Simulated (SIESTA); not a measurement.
KF (Carobbiite):

```xyz
2
Lattice="0.0000 2.6719 2.6719 2.6719 0.0000 2.6719 2.6719 2.6719 0.0000" Properties=species:S:1:pos:R:3 pbc="T T T"
K     0.0000    0.0000    0.0000
F     2.6719    2.6719    2.6719
```

Base run:

```yaml
Program: SIESTA 5.4.2
Functional: PBEsol
Potentials_or_basis: PseudoDojo 0.4 standard (PBEsol files)
Basis: DZP (energy shift 0.003 Ry; two zetas on semicore shells; d shell added on K)
Grid_cutoff: 800 Ry
Energy_shift: 0.003 Ry
k_mesh: 9 × 9 × 9
Occupations: fermi-dirac, width 0.05 eV
Spin: no spin polarisation
```

Its results: band gap on the k mesh 6.03 eV, direct; pressure -1.3 GPa.

The run is repeated on the same cell with these changes: functional from PBEsol to AM05. What comes out?

Band gap on the k mesh 6.14 eV, direct; pressure -0.1 GPa.

Caveats: the basis of atomic orbitals isn't converged, which shifts pressures, moduli and gaps; the potentials were made for another functional, which shifts forces and pressure (some runs).

Wall time of the runs with 2 atoms in the input: PBEsol band structure, 30 s on one thread of Arm Neoverse V2; AM05 band structure, 70 s on one thread of Intel Xeon 6975P-C (Granite Rapids). The times give a sense of scale, and aren't a controlled comparison. The hosts were shared with other jobs, which can slow a run.
